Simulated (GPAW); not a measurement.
Input of a GPAW 26.7.0 run:

Contents of run.py:

```python
from ase import Atoms
from ase.filters import FrechetCellFilter
from ase.io import write
from ase.optimize import BFGS
from ase.units import GPa
from gpaw import GPAW, PW

atoms = Atoms(['Hf', 'B', 'B'],
              cell=[[3.14, 0.0, 0.0],
                    [-1.57, 2.7193197679, 0.0],
                    [0.0, 0.0, 3.48]],
              scaled_positions=[[0.0, 0.0, 0.0],
                                [0.6666666667, 0.3333333333, 0.5],
                                [0.3333333333, 0.6666666667, 0.5]],
              pbc=True)

calc = GPAW(mode=PW(800),
            xc='LDA',
            kpts={'size': (7, 7, 6), 'gamma': True},
            occupations={'name': 'fermi-dirac', 'width': 0.05},
            nbands=20,
            convergence={'density': 1e-05, 'forces': 0.0001},
            maxiter=150,
            txt='gpaw.txt')
atoms.calc = calc
opt = BFGS(FrechetCellFilter(atoms, scalar_pressure=10 * GPa), trajectory='relax.traj', logfile='-')
done = opt.run(fmax=0.02, steps=60)
calc.write('gs.gpw')
write('result.traj', atoms)
print('Converged:', done)
print('Cell:', atoms.cell.cellpar().round(4))
print('Volume:', round(atoms.get_volume(), 4))
print(atoms.get_scaled_positions().round(5))
```

Potentials or basis: the program's PAW data sets (release 1.2.1) made for this functional, pw.

The run is started by

```bash
$ OMP_NUM_THREADS=1 python run.py
```

Problem. What does it give for the band gap on the k mesh?

Solution. None (metal or under the smearing width).

Problem. Predict the relaxed cell.

Solution. a = 3.073 Å, b = 3.073 Å, c = 3.385 Å, α = 90.00°, β = 90.00°, γ = 120.00°.

Stress tensor (GPa, compression positive):
```
9.84 0.00 0.00
0.00 9.84 0.00
0.00 0.00 9.66
```

Caveat: the real-space grid changes only in steps as the cell moves. Zero-point motion and thermal expansion aren't in these numbers.

Timing: the LDA cell relaxation behind this (3 atoms in its input) took 46 s on one thread of Intel Xeon 6975P-C (Granite Rapids). The host was shared with other jobs, which can slow a run.
